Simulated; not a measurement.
**Two runs on CdSe**

The cell is COD entry 9011664, as deposited and not checked against the literature; nothing was relaxed. Its inner coordinates are ideal values, not refined ones.

First run: DFT, PBE, all-electron LAPW, scalar-relativistic.

Command: `dft run input.yaml --threads 1 --pin off --max-ram 4096MiB --backend cpu --events-out ev --progress --plain --runs-dir out` The run took 3.1 min on 1 thread of Arm Neoverse V1, on a shared host, peak memory 0.55 GiB.

```yaml
crystal:
  lattice:
    - [4.2984999142, 0.0, 0.0]
    - [-2.1492499571, 3.7226101239, 0.0]
    - [0.0, 0.0, 7.0152]
  atoms:
    - { symbol: Cd, position: [0.6666666667, 0.3333333333, 0.0] }
    - { symbol: Cd, position: [0.3333333333, 0.6666666667, 0.5] }
    - { symbol: Se, position: [0.6666666667, 0.3333333333, 0.375] }
    - { symbol: Se, position: [0.3333333333, 0.6666666667, 0.875] }
kpoints:
  mp_grid: { grid: [7, 7, 4] }
  band_path:
    path:
      - [0.0, 0.0, 0.0]
      - [0.5, 0.0, 0.0]
      - [0.3333333333, 0.3333333333, 0.0]
      - [0.0, 0.0, 0.0]
      - [0.0, 0.0, 0.5]
      - [0.5, 0.0, 0.5]
      - [0.3333333333, 0.3333333333, 0.5]
      - [0.0, 0.0, 0.5]
      - [0.5, 0.0, 0.5]
    npoints: 14
scf:
  occupations: { method: fermi_dirac, width: 0.02 }
hamiltonian:
  xc: pbe
  pseudopotentials: { kind: all_electron, lapw: { basis_error: 0.0005 } }
output:
  forces: true
  stress: true
  eigenvalues: true
  populations: true
  dos: { projected: true, de: 0.2, e_range: [-14, 8] }
```

Result: converged; pressure 3.01 GPa; largest force 0.021 eV/Å; gap on the k mesh 0.67 eV (the mesh can miss the band edges); 9 SCF iterations.

A second input differs as follows:

```diff
@@ -25,4 +25,5 @@
 scf:
   occupations: { method: fermi_dirac, width: 0.02 }
+  max_iter: 60
 hamiltonian:
   xc: pbe
@@ -33,4 +34,6 @@
   eigenvalues: true
   populations: true
-  dos: { projected: true, de: 0.2, e_range: [-14, 8] }
+magnetization:
+  spin_polarized: true
+  initial_magnetization: 1
```

Q: Does the change harm the result?

A: Not here: the run converged; energy at zero smearing 0.0 meV/atom from the first run; pressure 3.01 GPa; largest force 0.021 eV/Å; moment 0.00 μB; 16 SCF iterations, so the odd setting did no harm in this case.
